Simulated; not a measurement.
# HfZrC2 (P4/mmm): exact exchange against the cheap answer (a further series), part 3 of 3

How far do hybrid functionals move HfZrC2 (P4/mmm) from its cheap description, and at what price?

DFT at several levels, plane waves, PAW. The steps go on from the part before.

## 4. PBE0 form (fraction 0.4)

Contents of input.yaml:

```yaml
crystal:
  lattice:
    - [3.306298817, 0.0, 0.0]
    - [0.0, 3.306298817, 0.0]
    - [0.0, 0.0, 4.6678935017]
  atoms:
    - { symbol: C, position: [0.0, 0.0, 0.5] }
    - { symbol: C, position: [0.5, 0.5, 0.0] }
    - { symbol: Hf, position: [0.0, 0.0, 0.0] }
    - { symbol: Zr, position: [0.5, 0.5, 0.5] }
basis:
  ecutwfc: 420
  ecutrho_ratio: 4
kpoints:
  mp_grid: { grid: [6, 6, 4] }
hamiltonian:
  xc: { exchange: pbe, correlation: pbe, exx: { coeff: 0.4 } }
scf:
  occupations: { method: gaussian, width: 0.05 }
  n_extra_bands: 12
output:
  forces: true
  stress: true
  eigenvalues: true
  populations: true
  dos: { projected: true, de: 0.02 }
```

Command:

```console
$ dft run input.yaml --threads 4 --pin off --max-ram 8192MiB --backend cpu --events-out ev --progress --plain --runs-dir out
```

The log of the run:

```text
Warning: output.stress: scf.convergence.dr2_threshold = 1e-7 eV (the SCF's general default) is looser than the 4e-10 eV advised for a printed stress (1e-10 eV for each atom of the cell: 4). What an SCF threshold leaves in a stress goes as its square root, and in the free energy as the threshold itself, and one threshold admits the most on a small cell: of the crystals measured, under no hybrid functional and no lock of the moments, on runs that ended without the residual-converged pass, on stresses that held no estimate of that error, the worst erred by over 100 MPa in a component at 1e-7 eV an atom and by under 5 at 1e-10. Set scf.convergence.dr2_threshold to 4e-10 eV or tighter. The threshold is an SCF's pass mark: one that does not reach it within its budget of iterations ends unconverged, or closes short of it on a stop that the run arms, and scf.convergence.dr2_threshold's page says what that costs each kind of run
Warning: output.stress: scf.exx.energy_threshold = 1e-6 eV is looser than the 4e-8 eV advised for a stress under a hybrid functional (1e-8 eV for each atom of the cell: 4). Every SCF of the exchange loop can meet its threshold on dr2 while the loop round them stops early: no threshold on dr2 bounds what that leaves in the stress. Set scf.exx.energy_threshold to 4e-8 eV or tighter. The threshold is the loop's pass mark: a loop that does not reach it within its budget of cycles ends unconverged, and scf.exx.energy_threshold's page has the law
Warning: RAYON_NUM_THREADS=4 ignored (pool sized by the plan → 4); use --threads N
scf.n_extra_bands = 12 over 23 filled bands (N_el = 46.0): the run solves 35 bands
Engine: dft, aarch64-unknown-linux-gnu
Pseudopotentials: kind: paw
Pseudopotential: C, paw, valence charge 4, recommended cutoff 420 eV (normal), C.paw
Pseudopotential: Hf, paw, valence charge 26, recommended cutoff 420 eV (normal), Hf.paw
Pseudopotential: Zr, paw, valence charge 12, recommended cutoff 420 eV (normal), Zr.paw
Functional definition: unnamed
  parameter a_1 = 0.4
  exchange = (1 - a_1)*pbe_x + a_1*exact_x
  correlation = pbe_c
Crystal: 4 atoms, lattice volume = 51.028 Å³
Basis set: ecut = 420 eV, 1015 PW (Γ), exchange–correlation on 48×48×64 points (8 copies of the dense FFT grid, shifted against one another)
Bands: 35, of which v1, the nominal top of the filled ones, is band 23 counted from 1 (22 counted from 0)
Symmetry: 16 space group operations
Space group: P4/mmm (ITA 123), of the structure as read, at distance tolerance 3.7e-5 Å
k-points: 30 of 144
Non-local potential: C, projectors of the file, l = 0: 2, l = 1: 2, l = 2: 1
Non-local potential: Hf, projectors of the file, l = 0: 3, l = 1: 2, l = 2: 2, l = 3: 3
Non-local potential: Zr, projectors of the file, l = 0: 3, l = 1: 2, l = 2: 2, l = 3: 2
PAW form: soft (Blöchl's): semilocal exchange-correlation on the pseudo side does not see the compensation charge
PAW frozen core: C, regenerated for the run's functional, and the local potential with it (the file was generated under x = pbe(κ = 0.804, μ = 0.2195149727645171), c = pbe(β = 0.06672455060314922))
PAW frozen core: Hf, regenerated for the run's functional, and the local potential with it (the file was generated under x = pbe(κ = 0.804, μ = 0.2195149727645171), c = pbe(β = 0.06672455060314922))
PAW frozen core: Zr, regenerated for the run's functional, and the local potential with it (the file was generated under x = pbe(κ = 0.804, μ = 0.2195149727645171), c = pbe(β = 0.06672455060314922))
PAW one-centre angular grid: C, 110 points (default); XC on 64 Gauss nodes
PAW one-centre angular grid: Hf, 590 points (default); XC on 64 Gauss nodes
PAW one-centre angular grid: Zr, 590 points (default); XC on 64 Gauss nodes
Initial density: superposition of atomic densities (neutral atoms: chi_scale 0, normalization atom), corrected by the library's trained network
Initial wavefunctions: pseudopotential atomic-orbital guess
Functional: x = pbe(κ = 0.804, μ = 0.2195149727645171), c = pbe(β = 0.06672455060314922), warm-up for x = 0.6 pbe(κ = 0.804, μ = 0.2195149727645171) + 0.4 exact, c = pbe(β = 0.06672455060314922)
SCF iter   1: F=—  HF=-20410.643677 eV  |F-HF|=—  |Δ(HF+E_count)|=         —  Δρ=2.69e-3  dr2=7.39e-3  ethr=1.77e-3  ⟨swp⟩=6.0  Hψ=4165  notcnv=0
preconditioner: auto → none  [insulator: Δε(μ)=0.101 eV  Ē_g=19.733 eV  σ=0.050 eV  W_gap=0.80  n_scr=14 (ndim 8)  ℏωp=33.7 eV  f_vac=0.000  D(μ)=0.66/eV (n_scr^D=2)]
iter 2 solved again at ethr=1.60e-6 eV; its pass at ethr=1.61e-5 eV (dr2=7.36e-4 eV) is discarded
SCF iter   2: F=—  HF=-20410.642212 eV  |F-HF|=—  |Δ(HF+E_count)|=   1.47e-3  Δρ=1.01e-3  dr2=7.34e-4  ethr=1.60e-6  ⟨swp⟩=2.1  Hψ=4185  notcnv=0  defer=1
SCF iter   3: F=—  HF=-20410.642042 eV  |F-HF|=—  |Δ(HF+E_count)|=   1.70e-4  Δρ=3.40e-4  dr2=6.35e-5  ethr=1.60e-6  ⟨swp⟩=3.0  Hψ=2000  notcnv=0  defer=1
SCF iter   4: F=—  HF=-20410.642025 eV  |F-HF|=—  |Δ(HF+E_count)|=   1.70e-5  Δρ=1.18e-4  dr2=2.81e-6  ethr=1.38e-7  ⟨swp⟩=3.0  Hψ=2225  notcnv=0  defer=1
SCF iter   5: F=—  HF=-20410.642026 eV  |F-HF|=—  |Δ(HF+E_count)|=   1.85e-6  Δρ=1.51e-5  dr2=7.38e-8  ethr=6.10e-9  ⟨swp⟩=3.0  Hψ=1853  notcnv=0  defer=1
SCF iter   6: F=—  HF=-20410.642026 eV  |F-HF|=—  |Δ(HF+E_count)|=   6.48e-9  Δρ=4.33e-6  dr2=3.59e-9  ethr=1.61e-10  ⟨swp⟩=3.2  Hψ=2186  notcnv=0
SCF iter   7: F=-20410.642026 eV  HF=-20410.642026 eV  |F-HF|=1.09e-10  |Δ(HF+E_count)|=  4.73e-10  Δρ=7.34e-7  dr2=1.76e-10  ethr=7.80e-12  ⟨swp⟩=3.9  Hψ=2269  notcnv=0
SCF 1 converged in 7 iterations: F = -20410.642026 eV  dr2 = 1.76e-10
Initial density: handed on by an earlier stage of this run
Initial wavefunctions: those handed on with the density
Functional: x = 0.6 pbe(κ = 0.804, μ = 0.2195149727645171) + 0.4 exact, c = pbe(β = 0.06672455060314922)
Frozen-core exchange: fock
iter 1 solved again at ethr=1.94e-4 eV; its pass at ethr=1.00e-1 eV (dr2=8.92e-2 eV) is discarded
SCF iter   1: F=—  HF=-20411.436453 eV  |F-HF|=—  |Δ(HF+E_count)|=         —  Δρ=1.25e-2  dr2=1.19e-1  ethr=1.94e-4  ⟨swp⟩=4.3  Hψ=5318  notcnv=0
preconditioner: auto → none  [insulator: Δε(μ)=0.175 eV  Ē_g=23.237 eV  σ=0.050 eV  W_gap=0.53  n_scr=14 (ndim 8)  ℏωp=31.2 eV  f_vac=0.000  D(μ)=0.36/eV (n_scr^D=0)]
[... 6 lines left out ...]
SCF 2 converged in 7 iterations: F = -20411.302171 eV  dr2 = 6.52e-8
hybrid outer 1: dexx = +7.342e-2 eV, tail = 1.86e-1 eV
Frozen-core exchange: fock
[... 1 line left out ...]
preconditioner: auto → none  [insulator: Δε(μ)=0.235 eV  Ē_g=25.650 eV  σ=0.050 eV  W_gap=1.00  n_scr=14 (ndim 8)  ℏωp=33.7 eV  f_vac=0.000  D(μ)=0.00/eV (n_scr^D=0)]
[... 6 lines left out ...]
SCF 3 converged in 7 iterations: F = -20411.392918 eV  dr2 = 1.68e-9
  Residual-converged pass: ⟨swp⟩=3.0  Hψ=1844  notcnv=0  max |occ|·‖R‖ = 2.4e-6 eV (tolerance 2.4e-6 eV)  dr2=1.69e-9  dr2_onsite=5.05e-10  max |Δocc| = 2.5e-12
hybrid outer 2: dexx = +1.183e-2 eV, tail = 1.57e-2 eV, Δε = 3.22e-1 eV (about 2.80e-1 eV left of the loop's levels)
Frozen-core exchange: fock
[... 1 line left out ...]
preconditioner: auto → none  [insulator: Δε(μ)=0.383 eV  Ē_g=25.640 eV  σ=0.050 eV  W_gap=1.00  n_scr=14 (ndim 8)  ℏωp=33.7 eV  f_vac=0.000  D(μ)=0.00/eV (n_scr^D=0)]
[... 2 lines left out ...]
SCF 4 stopped early in 3 iterations: F = -20411.406683 eV  dr2 = 1.00e-4
hybrid outer 3: dexx = +6.903e-4 eV, tail = 5.22e-4 eV, Δε = 7.51e-1 eV (about 2.59e-1 eV left of the loop's levels)
Frozen-core exchange: fock
[... 1 line left out ...]
preconditioner: auto → none  [insulator: Δε(μ)=0.374 eV  Ē_g=25.638 eV  σ=0.050 eV  W_gap=1.00  n_scr=14 (ndim 8)  ℏωp=33.7 eV  f_vac=0.000  D(μ)=0.00/eV (n_scr^D=0)]
[... 8 lines left out ...]
SCF 5 converged in 8 iterations: F = -20411.406761 eV  dr2 = 9.77e-9
  Residual-converged pass: ⟨swp⟩=2.9  Hψ=1806  notcnv=0  max |occ|·‖R‖ = 2.4e-6 eV (tolerance 2.4e-6 eV)  dr2=9.80e-9  dr2_onsite=2.02e-10  max |Δocc| = 6.4e-15
hybrid outer 4: dexx = +1.110e-5 eV, tail = 5.83e-7 eV, Δε = 6.28e-3 eV (about 9.49e-4 eV left of the loop's levels)
Frozen-core exchange: fock
[... 1 line left out ...]
preconditioner: auto → none  [insulator: Δε(μ)=0.384 eV  Ē_g=25.642 eV  σ=0.050 eV  W_gap=1.00  n_scr=14 (ndim 8)  ℏωp=33.7 eV  f_vac=0.000  D(μ)=0.00/eV (n_scr^D=0)]
[... 1 line left out ...]
SCF 6 converged in 2 iterations: F = -20411.406761 eV  dr2 = 2.20e-9
  Residual-converged pass: ⟨swp⟩=3.0  Hψ=1960  notcnv=0  max |occ|·‖R‖ = 2.4e-6 eV (tolerance 2.4e-6 eV)  dr2=2.21e-9  dr2_onsite=5.85e-11  max |Δocc| = 4.4e-16
hybrid outer 5: dexx = +4.868e-9 eV, tail = 4.69e-9 eV, Δε = 1.07e-4 eV (about 6.16e-5 eV left of the loop's levels), ΔF = 2.21e-29 eV/Å (tail inf)
Frozen-core exchange: fock
[... 2 lines left out ...]
preconditioner: auto → Kerker (q_TF=auto, 2.682 Å⁻¹)  [metal: Δε(μ)=0.000 eV  Ē_g=25.643 eV  σ=0.050 eV  W_gap=0.00  n_scr=14 (ndim 8)  ℏωp=33.7 eV  f_vac=0.000  D(μ)=0.31/eV (n_scr^D=0)]
[... 9 lines left out ...]
SCF iter  10: F=—  HF=-20411.409121 eV  |F-HF|=—  |Δ(HF+E_count)|=   1.09e-8  Δρ=1.35e-6  dr2=1.55e-6  ethr=1.71e-11  ⟨swp⟩=3.0  Hψ=2155  notcnv=0
SCF iter  11: F=—  HF=-20411.409125 eV  |F-HF|=—  |Δ(HF+E_count)|=   4.53e-6  Δρ=3.25e-5  dr2=1.04e-6  ethr=1.37e-12 (applied; sched 1.33e-12)  ⟨swp⟩=5.8  Hψ=3486  notcnv=0
SCF iter  12: F=—  HF=-20411.409125 eV  |F-HF|=—  |Δ(HF+E_count)|=   1.94e-7  Δρ=1.67e-6  dr2=3.01e-7  ethr=1.33e-12  ⟨swp⟩=5.0  Hψ=3003  notcnv=0
SCF iter  13: F=—  HF=-20411.409125 eV  |F-HF|=—  |Δ(HF+E_count)|=  4.77e-10  Δρ=3.77e-7  dr2=2.98e-7  ethr=1.33e-12  ⟨swp⟩=3.0  Hψ=2050  notcnv=0
Mixer restart at iter 13: flushing history
SCF iter  14: F=—  HF=-20411.409126 eV  |F-HF|=—  |Δ(HF+E_count)|=   7.86e-7  Δρ=1.35e-5  dr2=2.01e-7  ethr=1.15e-12 (applied; sched 1.00e-12)  ⟨swp⟩=5.1  Hψ=2961  notcnv=0
SCF iter  15: F=-20411.409126 eV  HF=-20411.409126 eV  |F-HF|=4.32e-8  |Δ(HF+E_count)|=   1.75e-7  Δρ=8.81e-6  dr2=7.54e-8  ethr=1.09e-12 (applied; sched 1.00e-12)  ⟨swp⟩=4.9  Hψ=2836  notcnv=0
SCF 7 converged in 15 iterations: F = -20411.409126 eV  dr2 = 7.54e-8
hybrid outer 1: dexx = +7.968e-5 eV, tail = 4.18e-7 eV
Frozen-core exchange: fock
SCF iter   1: F=—  HF=-20411.409127 eV  |F-HF|=—  |Δ(HF+E_count)|=         —  Δρ=1.20e-5  dr2=1.10e-7  ethr=4.54e-9  ⟨swp⟩=4.0  Hψ=2203  notcnv=0
preconditioner: auto → none  [insulator: Δε(μ)=0.363 eV  Ē_g=25.640 eV  σ=0.050 eV  W_gap=0.50  n_scr=14 (ndim 8)  ℏωp=33.7 eV  f_vac=0.000  D(μ)=0.31/eV (n_scr^D=0)]
SCF iter   2: F=—  HF=-20411.409127 eV  |F-HF|=—  |Δ(HF+E_count)|=   2.66e-9  Δρ=7.22e-6  dr2=2.73e-8  ethr=2.06e-10  ⟨swp⟩=3.1  Hψ=1945  notcnv=0
SCF iter   3: F=-20411.409127 eV  HF=-20411.409127 eV  |F-HF|=3.22e-9  |Δ(HF+E_count)|=   4.18e-9  Δρ=4.13e-6  dr2=5.37e-9  ethr=4.61e-11  ⟨swp⟩=2.3  Hψ=1756  notcnv=0  defer=6
SCF 8 converged in 3 iterations: F = -20411.409127 eV  dr2 = 5.37e-9
  Residual-converged pass: ⟨swp⟩=3.0  Hψ=2040  notcnv=0  max |occ|·‖R‖ = 2.4e-6 eV (tolerance 2.4e-6 eV)  dr2=5.35e-9  dr2_onsite=1.52e-10  max |Δocc| = 8.0e-14
hybrid outer 2: dexx = +4.875e-8 eV, tail = 1.15e-8 eV, Δε = 3.93e-4 eV (about 1.11e-4 eV left of the loop's levels)
hybrid SCF converged: 2 outer / 18 inner (+0 warm-up), last move |dexx| = 4.87e-8 eV, tail = 1.15e-8 eV
Stability not checked: this state was not tested for a lower state beside it, because the functional holds exact exchange (a hybrid, or Hartree-Fock), whose exchange loop this test does not read (fock_operator; see scf.lower_state_search)
Free energy (F): -20411.409127 eV
Frozen-core exchange: fock
Harris-Foulkes:  -20411.409127 eV  (|F-HF|=3.22e-9)
Internal energy: -20411.408735 eV  (E = F + TS)
E sigma→0 (E₀):  -20411.408931 eV
Entropy (-TS):   -0.000392 eV (-0.098 meV/atom)
Fermi energy:    16.757090 eV
--- Per-component energies (eV) ---
  E_band       = -172.787115
  E_kinetic    = 926.429753
  E_local      = -6261.374691  (includes V_loc(G=0)·N_el)
  E_nonlocal   = -1139.801919
  E_hartree    = 2855.439145
  E_xc         = -353.487583
  E_vxc        = -366.675174  (∫ρ·V_xc dr)
  E_exx        = -293.499004  (= α·E_x^exact, valence–valence)
  E_paw        = -9968.786004  (= ΣΔE_a)
  E_vpaw       = 1544.754656  (= ΣTr[D̂ρ^β])
  E_aug_tail   = 0.000035  (compensation charges beyond the density's cutoff)
  E_ewald      = -6177.388548
  E_core_change = 1.060081  (= ΣΔE_core)
  E_smearing   = -0.000392  (= −TS)
  E_closure    = 0.000000  (closes the sum)
  Σ components = -20411.409127   (vs F -20411.409127, Δ=0.00e0)
--- Forces (eV/Å), atoms counted from 1 ---
  atom   1  C     -0.00000000     0.00000000     0.00000000
  atom   2  C      0.00000000     0.00000000     0.00000000
  atom   3  Hf    -0.00000000     0.00000000     0.00000000
  atom   4  Zr     0.00000000    -0.00000000     0.00000000
  max |Σ_I F_I| component: 2.27e-29 eV/Å
--- Stress (GPa, compression-positive) ---
       -2.458873       0.000000       0.000000
        0.000000      -2.458873       0.000000
        0.000000       0.000000      -1.500504
  P = ⅓ Tr σ = -2.1394 GPa (-21.394 kbar)
--- Band table (eV; the first three rows and the last of 30) ---
  k-point 0: bands = ["-49.9530", "-37.1087", "-16.5983", "-16.3374", "-16.3374", "-13.0400", "-12.7798", "-12.7798", "0.0701", "0.0747", "0.0747", "0.0799", "0.0988", "0.1027", "0.1027", "2.0329", "3.8633", "13.2196", "15.2272", "16.3843", "16.3843", "18.4524", "18.5404", "18.5404", "19.9136", "19.9136", "19.9458", "21.6461", "21.7355", "23.9152", "25.7815", "25.7815", "26.2302", "28.3019", "29.0293"]
  k-point 1: bands = ["-49.9529", "-37.1088", "-16.5837", "-16.3341", "-16.3341", "-13.0882", "-12.7828", "-12.7828", "0.0698", "0.0720", "0.0748", "0.0748", "0.0985", "0.1030", "0.1030", "2.5904", "4.0235", "12.3289", "14.7387", "15.7341", "16.1582", "16.1582", "17.3568", "17.3568", "19.1457", "21.8513", "21.8513", "21.9027", "23.5706", "24.2585", "25.7230", "25.7230", "27.4094", "28.1205", "30.8759"]
  k-point 2: bands = ["-49.9531", "-37.1095", "-16.5709", "-16.3300", "-16.3300", "-13.1386", "-12.7851", "-12.7851", "0.0648", "0.0693", "0.0749", "0.0749", "0.0983", "0.1034", "0.1034", "3.5336", "3.8591", "12.0738", "12.2216", "15.9975", "15.9975", "16.1974", "16.1974", "17.4252", "17.7167", "22.3253", "23.0598", "24.1375", "24.1375", "24.6457", "24.6457", "25.9458", "26.0402", "31.3802", "31.6542"]
  k-point 29: bands = ["-49.9204", "-37.0231", "-16.6910", "-16.6910", "-16.4793", "-13.2597", "-13.2597", "-13.0026", "0.0777", "0.0777", "0.0787", "0.0829", "0.0932", "0.0981", "0.0981", "4.6709", "4.7779", "12.8000", "12.9775", "12.9775", "13.1575", "13.3956", "13.3956", "22.3821", "22.3821", "22.6705", "22.6705", "25.2918", "26.2113", "26.2953", "26.4519", "26.6491", "27.6119", "33.3190", "33.5274"]
--- Löwdin populations: 4 sites ---
  site symbol       q [e]
     0      C      4.8598
     1      C      4.8630
     2     Hf     25.0923
     3     Zr     11.0614
  spilling = 0.002685 (of n_electrons = 46.000000)
```

It took 69 s on 4 threads of Arm Neoverse V1, shared host; peak memory 2 GiB.

This gives: volume 12.757 Å³/atom, pressure -2.14 GPa, a metal on this mesh.

The density of states, summed over windows 1 eV wide (Fermi level at zero):

```tsv
from	to	total	C 2p	Zr 4d	Hf 5d
-7	-6	0.45	0.21	0.09	0.08
-6	-5	1.53	0.79	0.24	0.26
-5	-4	1.48	0.86	0.21	0.20
-4	-3	4.11	2.31	0.83	0.76
-3	-2	2.86	1.59	0.56	0.59
-2	-1	1.24	0.76	0.23	0.21
-1	0	0.27	0.18	0.04	0.04
0	1	0.08	0.05	0.01	0.01
1	2	0.21	0.10	0.06	0.05
2	3	0.55	0.17	0.19	0.16
3	4	0.89	0.19	0.36	0.29
4	5	1.24	0.23	0.54	0.38
5	6	1.77	0.27	0.83	0.53
```

The projection uses the shells of the potentials' files: it has no valence p orbitals on Hf, so such weight is missing from the shares.

## 5. All levels side by side

The summary covers parts 1 to 3.

| level | exact exchange | gap on the mesh (eV) | change of gap (eV) | pressure (GPa) | wall time | CPU time |
| --- | --- | --- | --- | --- | --- | --- |
| PBE (earlier series) | 0.00 | metal | 0 | 0.9 | 1 s | 3.3 s |
| r²SCAN50 | 0.50 | metal | 0 | -2.1 | 71 s | 4 min |
| CAM-B3LYP | by range | metal | 0 | 1.3 | 79 s | 4 min |
| PBE0 form (fraction 0.4) | 0.40 | metal | 0 | -2.1 | 69 s | 3.5 min |

Changes count from PBE. Times are on 4 threads of Arm Neoverse V1, shared host; the hybrid runs also made densities of states.

Every hybrid shown leaves the cell metallic on this mesh. The pressure spans -2.1 to 1.3 GPa, negative where a level wants a smaller cell on this coarse mesh, whose own error is in all of them. «metal» means no gap on the mesh; bands that overlap can still move apart without opening one. The median run with exact exchange took 72 times the CPU time of the cheap one. The cutoffs differ: 500 eV for r²SCAN50, 420 eV otherwise. Gaps are over this coarse mesh alone, and total energies of different levels can't be compared. Spin–orbit coupling is left out, though the cell holds Hf; in elements this heavy it can shift levels and gaps by tenths of an eV. The program warned that the SCF threshold is loose for the stress of this hybrid run. For a metal under a hybrid functional this mesh is coarse.
